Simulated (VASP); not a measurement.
# BN in VASP: GW at two or more sizes of basis

BN (zincblende) is computed at one geometry. Runs: GW on PBE. The results are then set beside those of the unnamed code for the same cell.

The runs shown are made with VASP 6.6.1. PAW datasets, plane waves. Spin-unpolarised throughout; all numbers are computed.

## Step 1: The system as given

The cell comes from an earlier relaxation with r2SCAN in another program.

The symmetry is F-43m (No. 216, cubic); a = 3.610 Å in the conventional setting, 5.88 Å³ an atom. Near B stand 4 N at 1.56 Å; near N stand 4 B at 1.56 Å.

Coordinates:

```cif
data_structure
_symmetry_space_group_name_H-M 'F-43m'
_symmetry_Int_Tables_number 216
_cell_length_a 3.6097
_cell_length_b 3.6097
_cell_length_c 3.6097
_cell_angle_alpha 90.000
_cell_angle_beta 90.000
_cell_angle_gamma 90.000
_cell_volume 47.03
loop_
_atom_site_label
_atom_site_type_symbol
_atom_site_symmetry_multiplicity
_atom_site_Wyckoff_symbol
_atom_site_fract_x
_atom_site_fract_y
_atom_site_fract_z
_atom_site_occupancy
B1 B 4 a 0.00000 0.00000 0.00000 1
N1 N 4 d 0.25000 0.25000 0.75000 1
```

## Step 2: GW on PBE orbitals, 35 empty bands

Three calls of the program follow each other, each reading the orbitals of the one before.

INCAR (stage 1)

```
ENCUT = 500.000000
SIGMA = 0.010000
EDIFF = 1.00e-07
GGA = PE
PREC = Accurate
ISMEAR = 0
NELM = 120
LASPH = .TRUE.
LCHARG = .FALSE.
LWAVE = .TRUE.
LREAL = .FALSE.
```

INCAR (stage 2)

```
ENCUT = 500.000000
SIGMA = 0.010000
EDIFF = 1.00e-07
ALGO = Exact
GGA = PE
PREC = Accurate
ISMEAR = 0
ISTART = 1
NBANDS = 39
NELM = 1
LASPH = .TRUE.
LCHARG = .FALSE.
LOPTICS = .TRUE.
LWAVE = .TRUE.
LREAL = .FALSE.
```

INCAR (stage 3)

```
ENCUT = 500.000000
ENCUTGW = 120.000000
SIGMA = 0.010000
EDIFF = 1.00e-07
ALGO = EVGW0
GGA = PE
PREC = Accurate
PRECFOCK = Fast
ISMEAR = 0
ISTART = 1
NBANDS = 39
NELM = 120
NOMEGA = 64
NBANDSGW = 12
LASPH = .TRUE.
LCHARG = .FALSE.
LWAVE = .FALSE.
LREAL = .FALSE.
NELMGW = 1
ENCUTGWSOFT = 120
```

KPOINTS

```
KPOINTS created by Atomic Simulation Environment
0
Gamma
6 6 6
0 0 0
```

POSCAR

```
B  N
 1.0000000000000000
     0.0000000000000000    1.8048254637186480    1.8048254637186480
     1.8048254637186480   -0.0000000000000000    1.8048254637186480
     1.8048254637186480    1.8048254637186480    0.0000000000000000
 B   N
   1   1
Cartesian
  0.0000000000000000  0.0000000000000000 -0.0000000000000000
  0.9024127318593240  0.9024127318593240  0.9024127318593240
```

Potentials: the GW set of PAW datasets, 8 valence electrons in the neutral cell.

## Step 3: GW on PBE orbitals, 87 empty bands

The run has three stages in one folder: ground state, empty bands by exact diagonalisation, then GW.

INCAR (stage 1) is that of step 2.

INCAR (stage 2): that of step 2 with these lines changed.

```diff
@@ -8,3 +8,3 @@
 ISTART = 1
-NBANDS = 39
+NBANDS = 91
 NELM = 1
```

INCAR (stage 3)

```
ENCUT = 500.000000
ENCUTGW = 220.000000
SIGMA = 0.010000
EDIFF = 1.00e-07
ALGO = EVGW0
GGA = PE
PREC = Accurate
PRECFOCK = Fast
ISMEAR = 0
ISTART = 1
NBANDS = 91
NELM = 120
NOMEGA = 64
NBANDSGW = 12
LASPH = .TRUE.
LCHARG = .FALSE.
LWAVE = .FALSE.
LREAL = .FALSE.
NELMGW = 4
ENCUTGWSOFT = 220
```

KPOINTS is that of step 2.

POSCAR is that of step 2.

**Question.** What will these runs give? Wanted: for each run, empty bands; screening cutoff; PBE gap; G0W0 gap; last GW0 step; the unnamed code: G0W0 gap.

**Answer**, as computed:

| empty bands | screening cutoff (eV) | mesh | PBE gap (eV) | G0W0 gap (eV) | last GW0 step (eV) | unnamed code: G0W0 gap (eV) |
| --- | --- | --- | --- | --- | --- | --- |
| 35 | 120 | 6×6×6 | 4.47 | 5.89 | – | 5.91 |
| 87 | 220 | 6×6×6 | 4.47 | 6.12 | 6.36 | 6.14 |

G0W0 widens the PBE gap on the mesh by 1.65 eV, so PBE holds 73 % of it. Self-consistency in the energies adds +0.24 eV. From 35 to 87 empty bands, with the screening cutoff going from 120 to 220 eV, it moves by +0.23 eV. No extrapolation in bands, cutoff or mesh was made for G0W0. Datasets and cutoffs are each program's own.

**Sources of the measured values.**

The values concern zinc-blende BN, $F\bar{4}3m$. X-ray diffraction on micron-sized single crystals at 295 K and ambient pressure gives $a = 3.6152 \pm 0.0002$ Å [1]. Powder diffraction on material grown at high pressure and temperature gives $3.616 \pm 0.002$ Å [2], in agreement. Zero-point motion expands this light, stiff lattice by roughly 0.01 Å, and warming to room temperature adds much less, so a static calculation should come out smaller by about that amount.

Compression of single crystals in a diamond anvil cell at 295 K, fitted with the Vinet form, gives $B_0 = 395 \pm 2$ GPa and $B_0' = 3.62 \pm 0.05$ [1]. These uncertainties belong to the fit; the absolute accuracy depends mainly on the ruby pressure standard, here the H2005 scale [1]. Brillouin scattering, quoted from earlier work, gives $400 \pm 20$ GPa [1], a looser check that is independent of that scale. Zero-point motion softens the crystal, so the static bulk modulus is higher by a few percent.

The zone-centre TO mode lies at $1053.93 \pm 0.10$ cm$^{-1}$ at room temperature, a Raman value quoted from earlier work [1]. A mixed-phase film about 20 nm thick on diamond shows it near 1053 cm$^{-1}$ [3]. The TO mode Grüneisen parameter, averaged over isotherms from 300 to 723 K, is $1.257 \pm 0.005$ [1].

Two energies associated with LO phonons are not zone-centre frequencies. Electron energy loss without momentum resolution gives 143 meV at room temperature [4]. Phonon replicas of the PF-1 defect emission at 150 K are spaced by $141 \pm 6$ meV, assigned to the LO mode with the help of a calculated phonon density of states [4]. The usual zone-centre LO energy is near 160 meV, so both are better compared with the density of states.

X-ray absorption peaks, quoted from earlier work, lie at 194.5 and 198.0 eV for the B K-edge and at 406.0, 409.0 and 411.0 eV for the N K-edge [2]. Their separations test a core-hole calculation more directly than the absolute energies, which also depend on edge alignment.

Sources

[1] "Equation of state of cubic boron nitride at high pressures and temperatures" (2007, arXiv:cond-mat/0702656)
[2] "Cubic boron nitride: an experimental and theoretical ELNES study" (2001, arXiv:cond-mat/0101290)
[3] "Structural, optical, and thermal properties of BN thin films grown on diamond via pulsed laser deposition" (2023, arXiv:2305.13306)
[4] "Cubic BN optical gap and intragap optically active defects" (2018, arXiv:1806.11446)
